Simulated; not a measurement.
Li₇Ge₂: 73Ge nuclear quadrupole resonance

Cell: a Materials Project structure (computed, not necessarily an observed phase), atoms as given.

Space group Cmmm (No. 65); a = 9.1136, b = 13.0723, c = 4.4576 Å.

```csv
site,Wyckoff,site symmetry,x,y,z
Li1,8q,..m,0.6577,0.1583,0.5000
Li5,2a,mmm,0.0000,0.0000,0.0000
Li6,2c,mmm,0.5000,0.0000,0.5000
Li7,4g,2mm,0.3397,0.0000,0.0000
Li9,4j,m2m,0.5000,0.6731,0.5000
Li11,8p,..m,0.1846,0.1607,0.0000
Ge15,4h,2mm,0.8458,0.0000,0.5000
Ge17,4i,m2m,0.5000,0.1799,0.0000
```

One atom of each set is listed; the run and its k-mesh use a cell of 18 atoms with edges of 7.97, 7.97, 4.46 Å.

Computed with an electronic-structure code: DFT, PBE, plane waves and PAW, scalar-relativistic, 420 eV cutoff, Γ-centred 5×5×8 k-points, Fermi–Dirac smearing 0.05 eV.

73Ge: I = 9/2, Q = -196.0 mb (year-2017 value). Static lattice, zero field.

Sites with a gradient: Ge15 (2 atoms; 13 Li at 2.63–3.15 Å, 1 Ge at 2.81 Å); Ge17 (2 atoms; 14 Li at 2.67–3.24 Å).

Question: The simulated spectrum has lines at 0.600, 1.17, 1.75, 2.34, 3.27, 3.77, 5.94, 7.04, 8.01 MHz. Sort them into the sets that belong together, and say which site each set most likely comes from.

Answer: For I = 9/2 and η = 0 the lines are |C_Q|/24 times 1, 2, 3 and 4; η shifts the lowest up most. At large η the states mix, and weaker lines appear at sums of the main ones; lines under 5 % of the strongest are left out. Ge15: 3.27, 3.77, 5.94, 7.04, 8.01 MHz (|C_Q| = 48.4 MHz, η = 0.31). Ge17: 0.600, 1.17, 1.75, 2.34 MHz (|C_Q| = 14.0 MHz, η = 0.05).

The sites follow from the calculation. At Ge15 V_zz points along its one bond to Ge (within 1°).

With no gap above 0.1 eV, as in a metal, the gradients converge slowly in k; expect changes of a tenth or more on a denser mesh.

Time and hardware: the run behind this (18 atoms in its input) took 43 s on one thread of Intel Xeon 6975P-C (Granite Rapids). The command was `dft run input.yaml --threads 1 --pin off --max-ram 2560MiB --backend cpu --events-out ev --progress --plain --runs-dir out`. The host was shared, so the time is rough. The program was a development build.
